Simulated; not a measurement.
The system is TiSe2.

```
Se Ti
1.0
     3.53600    0.00000    0.00000
    -1.76800    3.06227    0.00000
     0.00000    0.00000    6.00400
Se Ti
2 1
Direct
  0.66667 0.33333 0.74480
  0.33333 0.66667 0.25520
  0.00000 0.00000 0.00000
```

| Item | Value |
| --- | --- |
| Program | unnamed code |
| Task | relaxation of cell and atoms |
| Functional | PBEsol |
| Potentials or basis | built-in PAW |
| Cutoff | 420 eV (not typed: the program's choice for these potentials) |
| k mesh | 9 × 9 × 5 |
| Occupations | fermi-dirac, width 0.05 eV |
| Spin | no spin polarisation |

At the start: volume 21.67 Å³/atom.

Problem. How do energy, volume and symmetry change on relaxing?

Solution. It ends after 6 steps and the volume is 20.69 Å³/atom (-4.5 %); space group P-3m1 (No. 164, to 0.05 Å).

The path:
```
step  energy change (eV)  largest force (eV/Å)  volume (Å³)
   1              0.0000                0.0958        65.01
   2             -0.0048                0.1813        60.08
   3             -0.0199                0.0028        62.40
   4             -0.0202                0.0080        62.16
   5             -0.0202                0.0004        62.08
   6             -0.0199                0.0004        62.08
```

Final structure:
```xyz
3
Lattice="3.4769 0.0000 0.0000 -1.7385 3.0111 0.0000 0.0000 0.0000 5.9299" Properties=species:S:1:pos:R:3 pbc="T T T"
Se    1.7385    1.0037    4.3861
Se    0.0000    2.0074    1.5438
Ti    0.0000    0.0000    0.0000
```

Caveat: the plane-wave basis is chosen anew once the cell has moved, so the energies of steps on either side of that aren't comparable; this functional lacks dispersion, which binds the layers, so the pressure and a relaxed spacing across them are unreliable; the PAW data sets come from PBE, with cores solved anew for the run's functional, which leaves a small shift of forces and pressure.

The PBEsol cell relaxation behind this (3 atoms in its input) took 65 s (wall time) on 2 threads of Intel Xeon at 2.5 GHz (Skylake/Cascade Lake), with a peak memory of 0.44 GiB. Command: `dft run input.yaml --threads 2 --pin off --max-ram 5632MiB --backend cpu --events-out ev --progress --plain --runs-dir out`. The host was shared, and the program was a development build.
